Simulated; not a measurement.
**InAgO2: energy along a strain**

InAgO2, R-3m, a = 3.277 Å, c = 18.878 Å (as given, not relaxed at this level: 0.1 GPa, forces to 0.23 eV/Å). The structure is a COD entry; whether it is the stable form wasn't checked. The program: PBEsol, PAW, 420 eV, Γ-centred 12×12×12 mesh on 4 atoms, Gaussian smearing 0.03 eV; no spin polarisation. Cell vectors (Å): 1.638 0.946 6.293; -1.638 0.946 6.293; 0.000 -1.892 6.293. The cell is strained by x per cent times the pattern (0 0 1 0 0 0) in the order xx yy zz yz xz xy (engineering shears), with fractional coordinates held. y is the free energy over the start, V0 = 14.629 Å³/atom.

| x (%) | y (meV/atom) |
| --- | --- |
| -2.00 | 4.03 |
| -1.00 | 0.40 |
| 0.00 | 0.00 |
| 0.50 | 0.90 |
| 1.50 | 4.80 |
| 2.00 | ? |

Problem. Fit y = c1 x + c2 x² + c3 x³ to the other rows, get the stiffness along the pattern, and predict the missing energy.

Solution. Least squares on the rows shown. y = 1.106 x + 1.466 x² − 0.04721 x³. The clamped-ion stiffness p·C·p = 2 × 14.66 eV × 160.2 / 14.629 Å³ = 321 GPa, which is C33 in these axes (second derivative at the start, which stands under stress). At x = 2.00 the fit asked for gives 7.70 meV/atom. The run gave 7.72 meV/atom, so the fit is 0.02 meV/atom too low, a small miss on the scale of the series.

Run times: 6 of the runs behind this (PBEsol single point; inputs of 4 atoms) needed 13 to 15 s of wall time each (median 14 s), on one thread (processor not recorded). The program was a development build.
